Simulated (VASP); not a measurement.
A run of VASP 6.6.1 is set up as follows.

Contents of INCAR:

```
ALGO = Fast
EDIFF = 1E-6
ENCUT = 520
GGA = PE
ISIF = 2
ISMEAR = 0
LASPH = T
LCHARG = F
LREAL = F
LWAVE = F
NBANDS = 15
NELM = 100
PREC = Accurate
SIGMA = 0.05
```

Contents of KPOINTS:

```
k-points
0
Gamma
  10 10 10
```

File POSCAR:

```
SrTe
1.0
    4.3261081058      1.0815270265      1.0815270265
    1.0815270265      4.3261081058      1.0815270265
    1.0815270265      1.0815270265      4.3261081058
Sr Te
1 1
Direct
    0.0000000000      0.0000000000      0.0000000000
    0.5000000000      0.5000000000      0.5000000000
```

Potentials or basis: VASP PAW PBE potentials, release 64 (Sr_sv, Te).

The run is started by

```sh
$ cat potpaw_PBE.64/Sr_sv/POTCAR potpaw_PBE.64/Te/POTCAR > POTCAR
$ mpirun -np 1 vasp_std > vasp.out
```

Task: Estimate the band gap on the k mesh.

Result: 1.47 eV, indirect (least direct gap 2.27 eV).

Task: Predict the pressure.

Result: 4.3 GPa.

Caveat: spin-orbit coupling is left out, which moves the levels of the heavy elements. A hybrid or GW would open this gap; PBE tends to underestimate it.

Run time: the PBE single point behind this (2 atoms in its input) took 23 s of wall time on one MPI rank of Intel Xeon 6975P-C (Granite Rapids). The host was shared with other jobs.
